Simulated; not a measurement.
# Ta (Im-3m): further runs, part 2 of 2

The steps go on from the part before.

## Step 4: Phonons, PBEsol

input.yaml

```yaml
crystal:
  lattice:
    - [-1.65128, 1.65128, 1.65128]
    - [1.65128, -1.65128, 1.65128]
    - [1.65128, 1.65128, -1.65128]
  atoms:
    - { symbol: Ta, position: [0.0, 0.0, 0.0] }
hamiltonian:
  xc: pbesol
  pseudopotentials: { kind: paw }
kpoints:
  mp_grid: { grid: [8, 8, 8] }
scf:
  occupations: { method: fermi_dirac, width: 0.05 }
phonons:
  method: dfpt
  qmesh: [4, 4, 4]
  temperatures: { t_max: 1000, t_step: 100 }
  qpath:
    path:
      - [[0.0, 0.0, 0.0], [0.5, -0.5, 0.5], [0.0, 0.0, 0.5], [0.0, 0.0, 0.0], [0.25, 0.25, 0.25], [0.5, -0.5, 0.5]]
      - [[0.25, 0.25, 0.25], [0.0, 0.0, 0.5]]
    npoints: 8
```

Potentials or basis: built-in PAW.

Command:

```bash
$ dft run input.yaml --threads 2 --pin off --max-ram 5632MiB --backend cpu --events-out ev --progress --plain --runs-dir out
```

The program printed:

```text
Warning: RAYON_NUM_THREADS=2 ignored (pool sized by the plan → 2); use --threads N
Engine: dft, x86_64-unknown-linux-gnu
Pseudopotentials: kind: paw
Pseudopotential: Ta, paw, valence charge 13, recommended cutoff 420 eV (normal), Ta.paw
Functional definition: PBEsol
  exchange = pbesol_x
  correlation = pbesol_c
Crystal: 1 atoms, lattice volume = 18.010 Å³
[... 72 lines left out ...]
  q = [0.0000, 0.0000, 0.0000] (star 1, of the zone-centre solve; hermiticity 1.92e-10, symmetrization 1.36e-9): -0.00 -0.00 -0.00
  q = [0.0000, 0.0000, 0.2500] (star 12, 2 solved perturbations in 452 linear systems a pass and spin channel, the states on 288 of 512 k-point pairs; hermiticity 9.88e-15, symmetrization 1.06e-13): 57.32 71.84 101.77
  q = [0.0000, 0.0000, -0.5000] (star 6, 2 solved perturbations in 245 linear systems a pass and spin channel, the states on 150 of 512 k-point pairs; hermiticity 1.12e-8, symmetrization 1.10e-8): 107.12 152.28 168.19
  q = [0.0000, 0.2500, 0.2500] (star 24, 2 solved perturbations in 800 linear systems a pass and spin channel, the states on 512 of 512 k-point pairs; hermiticity 1.02e-7, symmetrization 2.81e-14): 99.56 100.37 152.83
  q = [0.2500, 0.2500, 0.2500] (star 2, 1 solved perturbation on 87 of 512 k-point pairs; hermiticity 1.12e-14, symmetrization 1.28e-13): 154.08 154.08 154.08
  q = [0.2500, 0.2500, -0.2500] (star 6, 2 solved perturbations in 264 linear systems a pass and spin channel, the states on 164 of 512 k-point pairs; hermiticity 9.10e-9, symmetrization 4.07e-9): 111.24 111.24 154.76
  q = [0.2500, -0.5000, -0.5000] (star 12, 2 solved perturbations in 452 linear systems a pass and spin channel, the states on 288 of 512 k-point pairs; hermiticity 1.71e-8, symmetrization 3.70e-9): 127.97 149.78 157.91
  q = [-0.5000, -0.5000, -0.5000] (star 1, 1 solved perturbation on 59 of 512 k-point pairs; hermiticity 4.53e-8, symmetrization 2.27e-8): 172.04 172.04 172.04
  sum rule: each row above includes the acoustic sum rule's correction from the zone centre's row sums; it moved no ω² by more than (0.50 cm⁻¹)²
  mesh force constants: q→R imaginary residual 0.00e0; ASR residual 1.668e-4 → 0.000e0 eV/Å²; symmetrization residual 1.776e-15 eV/Å²
  interpolated dispersion: 50 rows × 3 modes
  density of states and harmonic sums: on the 28×28×28 q-mesh, interpolated from the force constants of a 4×4×4 supercell (no non-analytic term)
  largest difference from the sums on the solved wave vectors: F 1.67e-2 eV, S 2.08e-5 and C_V 4.03e-6 eV/K
  zero-point energy: 0.022033 eV/cell   skipped modes (ω ≤ 0): 3   left out of the sums: 4.56e-5 of the cell's modes: C_V's classical limit lies that fraction below 3 k_B per atom; for a crystal, a wire or a layer, F and S can be off by more, and a phonons.interpolated_qmesh denser along its periods is the remedy for the sampling
```

phdos.tsv:

```text
# omega_inv_cm	omega_thz	g_bin_mean(omega)[modes/inv_cm]
# format = dft-phdos/2
# interpolated_qmesh = 28 28 28
# force_constants_supercell = 4 4 4
# lo_to_splitting: not included (the non-analytic LO-TO correction is not applied to the interpolated dynamical matrix; polar crystals: no LO-TO splitting at GAMMA, and LO and other optical branches, acoustic branches and sound speeds, and with them the density of states and the thermodynamics, can be off between the wave vectors that the force constants were sampled on, most near GAMMA; a larger extent of the force constants narrows that region and is not shown to mend the acoustic slopes)
# g_bin_mean(omega): the modes in a bin one row spacing wide, centred on omega, divided by that spacing. A flat band (one whose frequency is the same at every q-point) is counted whole in the row whose bin holds it (on the edge of two bins, in the lower row). The modes of the run's own cell are the sum of g_bin_mean times the row spacing in inv_cm (a plain sum, not the trapezoid rule); for a one-atom cell on a GAMMA-only q-mesh every row is zero, so that sum is 0, not 3
0.000000	0.000000	1.516018e-8
0.344084	0.010315	3.941646e-7
0.688168	0.020631	1.485697e-6
1.032252	0.030946	3.304918e-6
1.376336	0.041262	5.851828e-6
1.720420	0.051577	9.126425e-6
[... 493 lines left out ...]
171.697946	5.147375	1.210060e-3
172.042030	5.157690	1.377382e-4
```

Run time: 19 s. Hardware: 2 threads of Intel Xeon at 2.70GHz, shared host; peak memory 0.54 GiB.

What came out:

```
Free energy              : -9806.5239 eV
Band gap on the k mesh   : none (metal or under the smearing width)
Highest phonon frequency : 172 cm⁻¹
```

Levels at points of the mesh, in eV from the Fermi level:
| k point | band 2 | band 3 | band 4 | band 5 | band 6 | band 7 | band 8 | band 9 | band 10 | band 11 |
| --- | --- | --- | --- | --- | --- | --- | --- | --- | --- | --- |
| (0.00, 0.00, 0.00) | -32.97 | -32.97 | -32.97 | -7.93 | 0.72 | 0.72 | 0.72 | 3.99 | 3.99 | 14.62 |
| (0.00, 0.00, -0.50) | -34.16 | -33.35 | -32.98 | -4.40 | -1.56 | 1.60 | 3.87 | 4.90 | 7.82 | 11.72 |
| (-0.50, -0.50, -0.50) | -33.80 | -33.80 | -33.80 | -3.82 | -3.82 | 6.85 | 6.85 | 6.85 | 8.60 | 8.60 |

Phonon frequencies in cm⁻¹ (negative: imaginary):
```tsv
q point	frequencies
(0.000, 0.000, 0.000)	0 0 0
(0.000, 0.000, 0.250)	57 72 102
(0.000, 0.000, -0.500)	107 152 168
(0.000, 0.250, 0.250)	100 100 153
(0.250, 0.250, 0.250)	154 154 154
(0.250, 0.250, -0.250)	111 111 155
(0.250, -0.500, -0.500)	128 150 158
(-0.500, -0.500, -0.500)	172 172 172
```

Caveat: the PAW data sets come from PBE, with cores solved anew for the run's functional, which leaves a small shift of forces and pressure; some levels weren't fully converged.

## Step 5: Band structure, r2SCAN, spin-orbit coupling, no magnetisation

input.yaml

```yaml
crystal:
  lattice:
    - [-1.65128, 1.65128, 1.65128]
    - [1.65128, -1.65128, 1.65128]
    - [1.65128, 1.65128, -1.65128]
  atoms:
    - { symbol: Ta, position: [0.0, 0.0, 0.0] }
hamiltonian:
  xc: r2scan
  pseudopotentials: { kind: paw_fr }
magnetization:
  noncollinear: true
  spin_orbit: true
kpoints:
  mp_grid: { grid: [8, 8, 8] }
  band_path:
    path:
      - [[0.0, 0.0, 0.0], [0.5, -0.5, 0.5], [0.0, 0.0, 0.5], [0.0, 0.0, 0.0], [0.25, 0.25, 0.25], [0.5, -0.5, 0.5]]
      - [[0.25, 0.25, 0.25], [0.0, 0.0, 0.5]]
    npoints: 14
scf:
  occupations: { method: fermi_dirac, width: 0.05 }
  n_extra_bands: 6
output:
  forces: true
  stress: true
  eigenvalues: true
  fatbands: true
```

Command:

```bash
$ dft run input.yaml --threads 2 --pin off --max-ram 5632MiB --backend cpu --events-out ev --progress --plain --runs-dir out
```

Wall time 6.6 s (2 threads of Intel Xeon at 2.70GHz, shared host); peak memory 0.42 GiB.

The run converged. Its results:

```
Free energy            : -9920.4377 eV
Pressure               : -2.0 GPa
Band gap on the k mesh : none (metal or under the smearing width)
```

Levels at the corners of the path, in eV from the Fermi level:
| point | band 8 | band 9 | band 10 | band 11 | band 12 | band 13 | band 14 | band 15 | band 16 | band 17 |
| --- | --- | --- | --- | --- | --- | --- | --- | --- | --- | --- |
| Γ | -31.61 | -8.30 | -8.30 | 0.70 | 0.70 | 0.70 | 0.70 | 1.13 | 1.13 | 4.40 |
| H | -32.63 | -3.94 | -3.94 | -3.94 | -3.94 | 6.95 | 6.95 | 6.95 | 6.95 | 7.37 |
| N | -31.83 | -4.55 | -4.55 | -1.56 | -1.56 | 1.37 | 1.37 | 4.22 | 4.22 | 5.31 |
| Γ | -31.61 | -8.30 | -8.30 | 0.70 | 0.70 | 0.70 | 0.70 | 1.13 | 1.13 | 4.40 |
| P | -32.37 | -1.80 | -1.80 | -1.15 | -1.15 | -1.15 | -1.15 | 5.50 | 5.50 | 5.50 |
| H | -32.63 | -3.94 | -3.94 | -3.94 | -3.94 | 6.95 | 6.95 | 6.95 | 6.95 | 7.37 |
| P | -32.37 | -1.80 | -1.80 | -1.15 | -1.15 | -1.15 | -1.15 | 5.50 | 5.50 | 5.50 |
| N | -31.83 | -4.55 | -4.55 | -1.56 | -1.56 | 1.37 | 1.37 | 4.22 | 4.22 | 5.31 |

Caveat: the PAW data sets come from PBE, with cores solved anew for the run's functional, which leaves a small shift of forces and pressure.

## Step 6: Elastic constants, LDA

input.yaml

```yaml
crystal:
  lattice:
    - [-1.65128, 1.65128, 1.65128]
    - [1.65128, -1.65128, 1.65128]
    - [1.65128, 1.65128, -1.65128]
  atoms:
    - { symbol: Ta, position: [0.0, 0.0, 0.0] }
hamiltonian:
  xc: lda
  pseudopotentials: { kind: paw }
kpoints:
  mp_grid: { grid: [8, 8, 8] }
scf:
  occupations: { method: fermi_dirac, width: 0.05 }
output:
  forces: true
  stress: true
elastic:
  mode: clamped_ion
  stencil: two_point
```

Potentials or basis: built-in PAW.

Command:

```bash
$ dft run input.yaml --threads 2 --pin off --max-ram 5632MiB --backend cpu --events-out ev --progress --plain --runs-dir out
```

Run time: 2.6 s. Hardware: 2 threads of Intel Xeon at 2.70GHz, shared host; peak memory 0.31 GiB.

The run converged. Its results:

```
Free energy                     : -9682.6203 eV
Pressure                        : -10.7 GPa
Band gap on the k mesh          : none (metal or under the smearing width)
Elastic constants C11, C12, C44 : 257, 152, 101 GPa
Voigt bulk modulus              : 187 GPa
```

Levels at points of the mesh, in eV from the Fermi level:
```tsv
k point	band 2	band 3	band 4	band 5	band 6	band 7	band 8	band 9	band 10	band 11
(0.00, 0.00, 0.00)	-32.98	-32.98	-32.98	-7.87	0.69	0.69	0.69	3.95	3.95	14.71
(0.00, 0.00, -0.50)	-34.17	-33.36	-32.99	-4.37	-1.56	1.71	3.82	4.85	7.78	11.67
(-0.50, -0.50, -0.50)	-33.81	-33.81	-33.81	-3.80	-3.80	6.81	6.81	6.81	8.68	8.68
```

Elastic tensor in Voigt notation (GPa, in the Cartesian axes of the cell as first typed):
```
257 152 152   0   0   0
152 257 152   0   0   0
152 152 257   0   0   0
  0   0   0 101   0   0
  0   0   0   0 101   0
  0   0   0   0   0 101
```

Caveat: the cell is more than 3 GPa from zero pressure, which shifts response properties; elastic constants of metals need much finer meshes, so these are rough; the PAW data sets come from PBE, with cores solved anew for the run's functional, which leaves a small shift of forces and pressure.

## Step 7: Overview

```tsv
task	level	spin	k mesh	cutoff (eV)	points for each segment of the path	atoms under strain	q mesh	gap on the mesh (eV)	pressure (GPa)
band structure	LDA	off	11 × 11 × 11	420	14	-	-	none	-9.4
elastic constants	PBE	off	8 × 8 × 8	420	-	relaxed	-	none	1.1
phonons	PBEsol	off	8 × 8 × 8	420	8	-	4 × 4 × 4	none	-
band structure	r2SCAN	SOC, no magnetisation	8 × 8 × 8	500	14	-	-	none	-2.0
elastic constants	LDA	off	8 × 8 × 8	420	-	clamped	-	none	-10.7
```

Alike in all rows: potentials or basis built-in PAW; cell as given; smearing fermi-dirac 0.05 eV.

Every run on the cell as given and a fine mesh finds a metal. The pressure there spans -10.7 GPa (LDA) to 1.1 GPa (PBE); a positive pressure means that this level wants a larger cell, a negative one a smaller.

Caveats: the PAW data sets come from PBE, with cores solved anew for the run's functional, which leaves a small shift of forces and pressure (some runs); elastic constants of metals need much finer meshes, so these are rough (some runs); spin-orbit coupling is left out, which moves the levels of the heavy elements (some runs); some levels weren't fully converged (some runs); the cell is more than 3 GPa from zero pressure, which shifts response properties (some runs).

Absolute energies hang on the potentials; compare differences alone.
